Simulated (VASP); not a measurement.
# GeSe (Fm-3m) in VASP: notebook

One crystal, GeSe, is run at these levels: PBE+D3(BJ); tasks: single point.

All numbers are computed with VASP 6.6.1; they aren't measurements. Logs are shortened: lines on timing, memory, paths and dates and some standing lists are left out, and cuts for length are marked.

**1. The structure**

Symmetry: Fm-3m, No. 225, cubic system. Conventional cell: a = 5.640 Å, b = 5.640 Å, c = 5.640 Å, α = 90.00°, β = 90.00°, γ = 90.00°. Ge (site symmetry m-3m) has 6 Se at 2.82 Å as nearest neighbours. Around Se (site symmetry m-3m) lie 6 Ge at 2.82 Å.

Measurements of this composition are mostly on another form, of space group No. 62.

**2. Single point, PBE+D3(BJ)**

INCAR

```
PREC = Accurate
ENCUT = 520
EDIFF = 1E-6
ISMEAR = 0
SIGMA = 0.01
LREAL = F
LASPH = T
NELM = 100
ALGO = Fast
ISIF = 2
LWAVE = F
LCHARG = F
GGA = PE
IVDW = 12
NBANDS = 17
```

KPOINTS

```
regular mesh
0
Gamma
  12 12 12
```

POSCAR

```
GeSe
1.0
    0.0000000000      2.8201605656      2.8201605656
    2.8201605656      0.0000000000      2.8201605656
    2.8201605656      2.8201605656      0.0000000000
Ge Se
1 1
Direct
    0.0000000000      0.0000000000      0.0000000000
    0.5000000000      0.5000000000      0.5000000000
```

Potentials or basis: VASP PAW PBE potentials, release 64 (Ge_d, Se).

Launch:

```console
cat potpaw_PBE.64/Ge_d/POTCAR potpaw_PBE.64/Se/POTCAR > POTCAR
mpirun -np 1 vasp_std > vasp.out
```

OUTCAR:

```text
PREC = Accurate
   ENCUT = 520
   EDIFF = 1E-6
   ISMEAR = 0
   LREAL = F
   LASPH = T
   NELM = 100
   ISIF = 2
   GGA = PE
   IVDW = 12
 IVDW          = 12

 ion  position               nearest neighbor table
   1  0.000  0.000  0.000-   2 2.82   2 2.82   2 2.82   2 2.82   2 2.82   2 2.82
   2  0.500  0.500  0.500-   1 2.82   1 2.82   1 2.82   1 2.82   1 2.82   1 2.82

  LATTYP: Found a face centered cubic cell.
 ALAT       =     5.6403211312

  Lattice vectors:

 A1 = (   0.0000000000,   2.8201605656,   2.8201605656)
 A2 = (   2.8201605656,   0.0000000000,   2.8201605656)
 A3 = (   2.8201605656,   2.8201605656,   0.0000000000)

Analysis of symmetry for initial positions (statically):
=====================================================================
 Subroutine PRICEL returns:
 Original cell was already a primitive cell.

 Routine SETGRP: Setting up the symmetry group for a
 face centered cubic supercell.

 Subroutine GETGRP returns: Found 48 space group operations
 (whereof 48 operations were pure point group operations)
 out of a pool of 48 trial point group operations.

The static configuration has the point symmetry O_h .

Analysis of symmetry for dynamics (positions and initial velocities):
=====================================================================
 Subroutine PRICEL returns:
 Original cell was already a primitive cell.

 Routine SETGRP: Setting up the symmetry group for a
 face centered cubic supercell.

 Subroutine GETGRP returns: Found 48 space group operations
 (whereof 48 operations were pure point group operations)
 out of a pool of 48 trial point group operations.

The dynamic configuration has the point symmetry O_h .

 Subroutine INISYM returns: Found 48 space group operations
 (whereof 48 operations are pure point group operations),
 and found     1 'primitive' translations

----------------------------------------------------------------------------------------

                                     Primitive cell

  volume of cell :      44.8592

  direct lattice vectors                    reciprocal lattice vectors
     0.000000000  2.820160566  2.820160566    -0.177294870  0.177294870  0.177294870
     2.820160566  0.000000000  2.820160566     0.177294870 -0.177294870  0.177294870
     2.820160566  2.820160566  0.000000000     0.177294870  0.177294870 -0.177294870

  length of vectors
[... 82 lines left out ...]
   EDIFF  = 0.1E-05   stopping-criterion for ELM
   LREAL  =      F    real-space projection
   EDIFFG = 0.1E-04   stopping-criterion for IOM
   NSW    =      0    number of steps for IOM
   IBRION =     -1    ionic relax: 0-MD 1-quasi-New 2-CG
   NFREE  =      0    steps in history (QN), initial steepest desc. (CG)
   ISIF   =      2    stress and relaxation
   ISYM   =      2    0-nonsym 1-usesym 2-fastsym
   POTIM  = 0.5000    time-step for ionic-motion
   TEBEG  =    0.0;   TEEND  =   0.0 temperature during run
   PSTRESS=    0.0 pullay stress
   NELECT =      20.0000    total number of electrons
   NUPDOWN=      -1.0000    fix difference up-down
   EMIN   =  10.00;   EMAX   =-10.00  energy-range for DOS
   EFERMI =   0.00;   METHOD = LEGACY
   ISMEAR =     0;   SIGMA  =   0.01  broadening in eV -4-tet -1-fermi 0-gaus
   EFERMI_NEDOS =   21; number of points for ismear=-14 and -15
   IALGO  =     68    algorithm
   IMIX   =      4    mixing-type and parameters
     AMIX     =   0.40;   BMIX     =  1.00
     AMIX_MAG =   1.60;   BMIX_MAG =  1.00
  volume/ion in A,a.u.               =      22.43       151.36
  Fermi-wavevector in a.u.,A,eV,Ry     =   1.250646  2.363378 21.281075  1.564115
  Thomas-Fermi vector in A             =   2.384630
   LORBIT       =      0    0 simple, 1 ext, 2 COOP (PROOUT), +10 PAW based schemes
   GGA     = PE    functional components
   LHFCALC =     F    Hartree Fock is set to
   AEXX    =    0.0000 exact exchange contribution
   IVDW    =    12    specifies the selected vdW correction
   LEPSILON=     F    determine dielectric tensor
   LRPA    =     F    only Hartree local field effects (RPA)
 non-spin polarized calculation
 RMM-DIIS sequential band-by-band and
 Gauss-broadening in eV      SIGMA  =   0.01
  energy-cutoff  :      520.00
  volume of cell :       44.86
 maximum number of plane-waves:      1243
 NGX is ok and might be reduce to    30
   NGX = 15   NGY = 15   NGZ = 15

 number of electron      20.0000015 magnetization

 Free energy of the ion-electron system (eV)
  ---------------------------------------------------
  ext. energy  EPLUGINS =         0.00000000
  ---------------------------------------------------
  free energy    TOTEN  =        -8.44609040 eV

  energy without entropy =       -8.44609040  energy(sigma->0) =       -8.44609040

 E-fermi :   5.1913     XC(G=0): -10.0872

 val. band max:        5.1480572163   @ k =   0.5000   0.0000   0.0000
 cond. band min:       5.2444439976   @ k =   0.5000   0.0000   0.0000
 fundamental gap:      0.0963867813
 Fermi energy:         5.1913468267

 k-point     1 :       0.0000    0.0000    0.0000
  band No.  band energies     occupation
      1     -20.0362      2.00000
      2     -20.0362      2.00000
      3     -20.0337      2.00000
      4     -20.0337      2.00000
      5     -20.0337      2.00000
      6      -9.7030      2.00000
[... 457 lines left out ...]
      4     -20.0299      2.00000
      5     -20.0291      2.00000
      6      -8.1554      2.00000
[... 9 lines left out ...]
     16      15.1108      0.00000
     17      17.9927      0.00000

 [... further k-points ...]

------------------------ aborting loop because EDIFF is reached ----------------------------------------

 Edisp (eV)   -0.68611

 E8    (eV) :    -0.2941

  FORCE on cell =-STRESS in cart. coord.  units (eV):
  Direction    XX          YY          ZZ          XY          YZ          ZX
  --------------------------------------------------------------------------------------
  -------------------------------------------------------------------------------------
  Total      -0.48657    -0.48657    -0.48657     0.00000     0.00000    -0.00000
  in kB     -17.37833   -17.37833   -17.37833     0.00000     0.00000    -0.00000
  external pressure =      -17.38 kB  Pullay stress =        0.00 kB

 VOLUME and BASIS-vectors are now :
 -----------------------------------------------------------------------------
  energy-cutoff  :      520.00
  volume of cell :       44.86
      direct lattice vectors                 reciprocal lattice vectors
     0.000000000  2.820160566  2.820160566    -0.177294870  0.177294870  0.177294870
     2.820160566  0.000000000  2.820160566     0.177294870 -0.177294870  0.177294870
     2.820160566  2.820160566  0.000000000     0.177294870  0.177294870 -0.177294870

 POSITION                                       TOTAL-FORCE (eV/Angst)
 -----------------------------------------------------------------------------------
      0.00000      0.00000      0.00000         0.000000      0.000000     -0.000000
      2.82016      2.82016      2.82016         0.000000     -0.000000      0.000000
 -----------------------------------------------------------------------------------
    total drift:                               -0.000000      0.000000      0.000000

  FREE ENERGIE OF THE ION-ELECTRON SYSTEM (eV)
  ---------------------------------------------------
  free  energy   TOTEN  =        -9.1321983991 eV

  energy  without entropy=       -9.1321983991  energy(sigma->0) =       -9.13219840
```

OSZICAR:

```text
N       E                     dE             d eps       ncg     rms          rms(c)
DAV:   1     0.116652228708E+03    0.11665E+03   -0.10104E+04  2753   0.245E+03
DAV:   2     0.604515639318E+01   -0.11061E+03   -0.10643E+03  2704   0.462E+02
DAV:   3    -0.816369699856E+01   -0.14209E+02   -0.14083E+02  2800   0.101E+02
DAV:   4    -0.853526347074E+01   -0.37157E+00   -0.37128E+00  2972   0.163E+01
DAV:   5    -0.854010856270E+01   -0.48451E-02   -0.48447E-02  3042   0.225E+00    0.301E+00
RMM:   6    -0.844341190099E+01    0.96697E-01   -0.10927E-01  3241   0.200E+00    0.183E+00
RMM:   7    -0.844457626272E+01   -0.11644E-02   -0.24430E-02  3293   0.837E-01    0.858E-01
RMM:   8    -0.844622318002E+01   -0.16469E-02   -0.33837E-03  3247   0.683E-01    0.110E-01
RMM:   9    -0.844607988311E+01    0.14330E-03   -0.87220E-04  3414   0.278E-01    0.406E-02
RMM:  10    -0.844608705132E+01   -0.71682E-05   -0.14244E-04  3507   0.119E-01    0.874E-03
RMM:  11    -0.844609040286E+01   -0.33515E-05   -0.23113E-05  3253   0.428E-02    0.442E-03
RMM:  12    -0.844609039764E+01    0.52200E-08   -0.40575E-06  2908   0.253E-02
   1 F= -.91321984E+01 E0= -.91321984E+01  d E =-.949158E-13
```

stdout:

```text
POSCAR found type information on POSCAR GeSe
 POSCAR found :  2 types and       2 ions
 scaLAPACK will be used
 LDA part: xc-table for (Slater+PW92), standard interpolation
 POSCAR, INCAR and KPOINTS ok, starting setup
 FFT: planning ... GRIDC
 FFT: planning ... GRID_SOFT
 FFT: planning ... GRID
 WAVECAR not read
 entering main loop
```

Run time: 30 s. Hardware: 1 thread of Intel Xeon Platinum 8559C (Emerald Rapids), shared host; peak memory 0.21 GiB.

Results:

```
Free energy                : -9.1322 eV
Pressure                   : -1.7 GPa
Band gap on the k mesh     : 0.10 eV, direct
Dispersion energy per atom : -0.343 eV
```

Levels at points of the mesh, in eV from the valence-band top:
```tsv
k point	band 7	band 8	band 9	band 10	band 11	band 12	band 13	band 14
(0.00, 0.00, 0.00)	-5.58	-2.32	-2.32	-2.32	4.00	4.00	4.00	5.98
(0.50, 0.00, 0.00)	-9.49	-2.08	-2.08	0.00	0.10	0.61	0.61	9.33
(0.50, 0.50, 0.00)	-7.37	-6.33	-4.15	-4.15	2.84	5.52	5.52	6.81
```

**3. Single point, PBE+D3(BJ)**

This run uses another cell than the first one, of 22.15 Å³/atom, 0.988 times its volume.

INCAR

```
SYSTEM = GeSe
PREC = Accurate
ENCUT = 520
EDIFF = 1E-7
ISMEAR = 0
SIGMA = 0.1
LREAL = .FALSE.
LASPH = .TRUE.
NELM = 100
ALGO = Normal
ISIF = 2
LWAVE = .FALSE.
LCHARG = .FALSE.
GGA = PE
IVDW = 12
NBANDS = 17
```

KPOINTS

```
Automatic mesh
0
G
  6 6 6
  0 0 0
```

POSCAR

```
GeSe
1.0
    0.0000000000      2.8084536552      2.8084536552
    2.8084536552      0.0000000000      2.8084536552
    2.8084536552      2.8084536552      0.0000000000
Ge Se
1 1
Direct
    0.0000000000      0.0000000000      0.0000000000
    0.5000000000      0.5000000000      0.5000000000
```

Potentials or basis: VASP PAW PBE potentials, release 64 (Ge_d, Se).

Launch:

```console
cat potpaw_PBE.64/Ge_d/POTCAR potpaw_PBE.64/Se/POTCAR > POTCAR
mpirun -np 1 vasp_std > vasp.out
```

OUTCAR:

```text
SYSTEM = GeSe
   PREC = Accurate
   ENCUT = 520
   EDIFF = 1E-7
   ISMEAR = 0
   LREAL = .FALSE.
   LASPH = .TRUE.
   NELM = 100
   ISIF = 2
   GGA = PE
   IVDW = 12
 IVDW          = 12

 ion  position               nearest neighbor table
   1  0.000  0.000  0.000-   2 2.81   2 2.81   2 2.81   2 2.81   2 2.81   2 2.81
   2  0.500  0.500  0.500-   1 2.81   1 2.81   1 2.81   1 2.81   1 2.81   1 2.81

  LATTYP: Found a face centered cubic cell.
 ALAT       =     5.6169073104

  Lattice vectors:

 A1 = (   0.0000000000,   2.8084536552,   2.8084536552)
 A2 = (   2.8084536552,   0.0000000000,   2.8084536552)
 A3 = (   2.8084536552,   2.8084536552,   0.0000000000)

Analysis of symmetry for initial positions (statically):
=====================================================================
 Subroutine PRICEL returns:
 Original cell was already a primitive cell.

 Routine SETGRP: Setting up the symmetry group for a
 face centered cubic supercell.

 Subroutine GETGRP returns: Found 48 space group operations
 (whereof 48 operations were pure point group operations)
 out of a pool of 48 trial point group operations.

The static configuration has the point symmetry O_h .

Analysis of symmetry for dynamics (positions and initial velocities):
[... 152 lines left out ...]
 E-fermi :   5.3424     XC(G=0): -10.1519

 val. band max:        5.2735398184   @ k =   0.5000   0.0000   0.0000
 cond. band min:       5.4113320482   @ k =   0.5000   0.0000   0.0000
 fundamental gap:      0.1377922298
 Fermi energy:         5.3424359334

 k-point     1 :       0.0000    0.0000    0.0000
  band No.  band energies     occupation
      1     -19.9177      2.00000
      2     -19.9177      2.00000
      3     -19.9147      2.00000
      4     -19.9147      2.00000
      5     -19.9147      2.00000
      6      -9.6756      2.00000
[... 297 lines left out ...]
      4     -19.9101      2.00000
      5     -19.9077      2.00000
      6      -7.8067      2.00000
[... 9 lines left out ...]
     16      17.4843      0.00000
     17      19.2194      0.00000

------------------------ aborting loop because EDIFF is reached ----------------------------------------

 Edisp (eV)   -0.69454

 E8    (eV) :    -0.2977

  FORCE on cell =-STRESS in cart. coord.  units (eV):
  Direction    XX          YY          ZZ          XY          YZ          ZX
  --------------------------------------------------------------------------------------
  -------------------------------------------------------------------------------------
  Total      -0.30995    -0.30995    -0.30995     0.00000     0.00000     0.00000
  in kB     -11.20906   -11.20906   -11.20906     0.00000     0.00000     0.00000
  external pressure =      -11.21 kB  Pullay stress =        0.00 kB

 VOLUME and BASIS-vectors are now :
 -----------------------------------------------------------------------------
  energy-cutoff  :      520.00
  volume of cell :       44.30
      direct lattice vectors                 reciprocal lattice vectors
     0.000000000  2.808453655  2.808453655    -0.178033915  0.178033915  0.178033915
     2.808453655  0.000000000  2.808453655     0.178033915 -0.178033915  0.178033915
     2.808453655  2.808453655  0.000000000     0.178033915  0.178033915 -0.178033915

 POSITION                                       TOTAL-FORCE (eV/Angst)
 -----------------------------------------------------------------------------------
      0.00000      0.00000      0.00000        -0.000000     -0.000000      0.000000
      2.80845      2.80845      2.80845         0.000000      0.000000     -0.000000
 -----------------------------------------------------------------------------------
    total drift:                               -0.000000      0.000000      0.000000

  FREE ENERGIE OF THE ION-ELECTRON SYSTEM (eV)
  ---------------------------------------------------
  free  energy   TOTEN  =        -9.1420406764 eV

  energy  without entropy=       -9.1407407588  energy(sigma->0) =       -9.14139072
```

It took 14 s on 1 thread of AMD EPYC 7R13 (Zen 3), shared host; peak memory 0.14 GiB.

Results:

* Free energy: -9.1420 eV
* Pressure: -1.1 GPa
* Band gap on the k mesh: 0.14 eV, direct
* Dispersion energy per atom: -0.347 eV

A k mesh can miss the band edges.
